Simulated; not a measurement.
Computed with DFT PBE, scalar-relativistic, plane waves, PAW.

Cutoff 420 eV; k points 10×10×10 on the computed 2-atom cell (Γ-centred); Gaussian smearing, width 0.10 eV; no spin polarisation.

Structure with the computed forces (eV/Å) in the last three columns:

```xyz
2
Lattice="3.8100 0.0000 0.0000 0.0000 3.8100 0.0000 0.0000 0.0000 3.8100" Properties=species:S:1:pos:R:3:forces:R:3 pbc="T T T" pressure_GPa=-1.87
Y     1.8807    1.9188    1.9403    0.0610   -0.0350   -0.0880
In    0.0000    0.0000    0.0000   -0.0610    0.0350    0.0880
```

Stress tensor (GPa, compression positive):

```
-1.87 -0.01 -0.02
-0.01 -1.87  0.01
-0.02  0.01 -1.88
```

Time and hardware: the PBE single point behind this (2 atoms in its input) took 36 s on one thread (processor not recorded). The program was a development build.
